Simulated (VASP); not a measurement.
Crystal: CsCaF3.

```
CELL_PARAMETERS angstrom
4.52053 0.00000 0.00000
0.00000 4.52053 0.00000
0.00000 0.00000 4.52053
ATOMIC_POSITIONS crystal
Cs 0.00000 0.00000 0.00000
Ca 0.50000 0.50000 0.50000
F 0.50000 0.50000 0.00000
F 0.50000 0.00000 0.50000
F 0.00000 0.50000 0.50000
```

The cell comes from a database or a generator and needn't be the stable form of this composition.

* Program: VASP 6.6.1
* Task: relaxation of cell and atoms
* Functional: BLYP
* Dispersion: D3
* Potentials or basis: VASP PAW PBE potentials, release 64 (Cs_sv, Ca_sv, F)
* Cutoff: 600 eV
* k mesh: 6 × 6 × 6
* Occupations: fermi-dirac, width 0.05 eV
* Spin: no spin polarisation

At the start: pressure 3.1 GPa; volume 18.48 Å³/atom.

How do energy, volume and symmetry change on relaxing?

Over 3 steps the energy falls by 9.9 meV/atom and the volume is 19.57 Å³/atom (+5.9 %); space group Pm-3m (No. 221, to 0.05 Å).

The path:
| step | energy change (eV) | largest force (eV/Å) | pressure (GPa) | volume (Å³) |
| --- | --- | --- | --- | --- |
| 1 | 0.0000 | 0.0000 | 3.14 | 92.38 |
| 2 | -0.0490 | 0.0000 | 0.24 | 97.31 |
| 3 | -0.0494 | 0.0000 | -0.01 | 97.84 |

Final structure:
```
Cs Ca F
1.0
     4.60798    0.00000    0.00000
     0.00000    4.60798    0.00000
     0.00000    0.00000    4.60798
Cs Ca F
1 1 3
Cartesian
  0.0000 0.0000 0.0000
  2.3040 2.3040 2.3040
  2.3040 2.3040 0.0000
  2.3040 0.0000 2.3040
  0.0000 2.3040 2.3040
```

Caveat: the PAW data sets were made with another functional, which shifts forces and pressure a little.

The BLYP+D3 cell relaxation behind this (5 atoms in its input) took 2.3 min (wall time) on one MPI rank of Intel Xeon Platinum 8488C (Sapphire Rapids). Command: `mpirun -np 1 vasp_std > vasp.out`. The host was shared with other jobs, which can slow a run.
